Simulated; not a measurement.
A run of the program:

Contents of input.yaml:

```yaml
crystal:
  lattice:
    - [0.0, 2.23455, 2.23455]
    - [2.23455, 0.0, 2.23455]
    - [2.23455, 2.23455, 0.0]
  atoms:
    - { symbol: Nb, position: [0.0, 0.0, 0.0] }
    - { symbol: C, position: [0.5, 0.5, 0.5] }
kpoints:
  mp_grid: { grid: [10, 10, 10] }
  band_path:
    path:
      - [0.0, 0.0, 0.0]
      - [0.5, 0.0, 0.5]
      - [0.5, 0.25, 0.75]
      - [0.375, 0.375, 0.75]
      - [0.0, 0.0, 0.0]
      - [0.5, 0.5, 0.5]
      - [0.625, 0.25, 0.625]
      - [0.5, 0.25, 0.75]
    npoints: 8
scf:
  occupations: { method: fermi_dirac, width: 0.05 }
hamiltonian:
  xc: blyp
  pseudopotentials: { kind: all_electron, lapw: { basis_error: 0.001 } }
output:
  forces: true
  stress: true
  eigenvalues: true
```

Potentials or basis: all-electron LAPW, scalar-relativistic.

Launch:

```bash
$ dft run input.yaml --threads 1 --pin off --max-ram 3072MiB --backend cpu --events-out ev --progress --plain --runs-dir out
```

Hardware: 1 thread of Arm Neoverse V1, on a shared host.

Q: Estimate the wall time of this run.

A: It took 14 s on 1 thread of Arm Neoverse V1, on a shared host, peak memory 0.3 GiB. Counts: scf iterations 10, plane waves 259, k points 47, bands 23.
